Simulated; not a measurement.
## Zn6B3HO11: field gradients at two levels of theory

Cell: a computed structure from the Materials Project (it need not be an observed phase), taken as it stands.

Space group R3c:H (No. 161); a = 8.2968, c = 26.4085 Å, γ = 120.00°.

```csv
site,Wyckoff,site symmetry,x,y,z
Zn1,18b,1,0.8862,0.1668,0.3048
Zn4,18b,1,0.1092,0.8397,0.6958
B,18b,1,0.8546,0.1885,0.4168
H,6a,3.,0.0000,0.0000,0.2587
O21,6a,3.,0.0000,0.0000,0.2993
O22,6a,3.,0.0000,0.0000,0.7049
O25,18b,1,0.6665,0.6879,0.5833
O31,18b,1,0.9295,0.2823,0.3718
O34,18b,1,0.0711,0.7195,0.6288
```

One atom of each set is listed; the run and its k-mesh use a cell of 42 atoms with edges of 10.02, 10.02, 10.02 Å.

First run. Level of theory: DFT, PBE, plane waves and PAW, scalar-relativistic, 420 eV cutoff, Γ-centred 3×3×3 k-points, Fermi–Dirac smearing 0.02 eV.

```csv
site,V_zz (10²¹ V/m²),η
Zn1,1.33,0.50
Zn4,-2.63,0.33
B,2.38,0.01
H,1.13,0.00
O21,1.60,0.00
O22,-4.43,0.00
O25,-6.16,0.96
O31,-7.07,0.82
O34,-7.31,0.74
```

Second run. The same atoms and settings, except that the functional is r2SCAN and the cutoff is 500 eV.

Q: Given the first result, estimate the second.

A: 

| site | V_zz | η | change of V_zz |
| --- | --- | --- | --- |
| Zn1 | 1.34 | 0.50 | +0.01 |
| Zn4 | -2.68 | 0.31 | -0.05 |
| B | 2.55 | 0.01 | +0.17 |
| H | 1.02 | 0.00 | -0.11 |
| O21 | 2.14 | 0.00 | +0.54 |
| O22 | -4.00 | 0.00 | +0.43 |
| O25 | 6.06 | 0.96 | – |
| O31 | -6.89 | 0.88 | +0.18 |
| O34 | -7.13 | 0.79 | +0.18 |

The largest change of V_zz along a kept axis is on O21, from 1.60 to 2.14. In per cent, |V_zz| changes by +1 to +2 on Zn, +7 on B, -10 on H, -10 to +34 on O (all sites that start above 0.5, bar those whose gradient vanishes or changes sign or whose main axis turns by over 40°). On O25 the largest principal value lies along another axis in the second run, so the two V_zz can't be compared directly.

For the second run: At this cell the r2SCAN pressure is -5 GPa, so with r2SCAN the cell would shrink if it were relaxed. The entry's cell may itself be off. The largest force is 0.4 eV/Å, so the atoms aren't at the calculated equilibrium and relaxing them would move these values. With these PAW files V_zz is typically within 2 to 3 % of all-electron values, but misses above 10 % occur on Zn.

Of two timed runs behind this (inputs of 42 atoms), the shorter needed 2.6 min of wall time and the longer 5.8 min, on one thread of Arm Neoverse V1. Launch command: `dft run input.yaml --threads 1 --pin off --max-ram 2560MiB --backend cpu --events-out ev --progress --plain --runs-dir out`. The hosts were shared, so the times are rough. The program was a development build.
